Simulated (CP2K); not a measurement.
**TiRh under changes of volume**

One of the cells (15.116 Å³/atom); the others are scaled copies at fixed shape and fractional positions:

```xyz
2
Lattice="3.1152 0.0000 0.0000 0.0000 3.1152 0.0000 0.0000 0.0000 3.1152" Properties=species:S:1:pos:R:3 pbc="T T T"
Rh    0.0000    0.0000    0.0000
Ti    1.5576    1.5576    1.5576
```

The cell comes from a database or a generator and needn't be the stable form of this composition.

| Property | Result |
| --- | --- |
| Program | CP2K 2026.2 |
| Functional | r2SCAN |
| Potentials or basis | POTENTIAL_UZH Rh GTH-SCAN-q17, Ti GTH-SCAN-q12; TZVP-MOLOPT-SCAN-GTH basis |
| Density cutoff | 9184 eV |
| k mesh | 9 × 9 × 9 |
| Occupations | fermi-dirac, width 0.1 eV |
| Spin | no spin polarisation |

| volume (Å³/atom) | energy over the lowest point (meV/atom) | pressure (GPa) |
| --- | --- | --- |
| 14.209 | ? | ? |
| 14.511 | 15.97 | 8.9 |
| 14.813 | 3.84 | 4.3 |
| 15.116 | 0.00 | 0.1 |
| 15.418 | 3.63 | -3.6 |
| 15.720 | 13.96 | -7.0 |
| 16.023 | 30.33 | -10.0 |

What does the run at 14.209 Å³/atom give?

Energy over the lowest point 34.92 meV/atom; pressure 13.9 GPa.

Worked out: A Birch-Murnaghan fit of order 3 (a polynomial in V^(-2/3)) to the other rows has its minimum at 15.11 Å³/atom with B0 = V·E''(V) = 198 GPa and B' = 4.4. It gives 37.36 meV/atom at 14.209 Å³/atom, against the run's 34.92, and -dE/dV = 14.0 GPa, against 13.9.

Energies are extrapolated to zero smearing.

Caveats: the basis of atomic orbitals isn't converged, which shifts pressures, moduli and gaps.

Cost: 7 timed runs behind this (r2SCAN single point; inputs of 2 atoms) took 2.3 to 2.9 min of wall time each (median 2.8 min), on one thread of AMD EPYC 9R45 (Zen 5). Launch command: `OMP_NUM_THREADS=1 cp2k.psmp -i tirh_eos.inp -o tirh_eos.out`. The hosts were shared with other jobs.
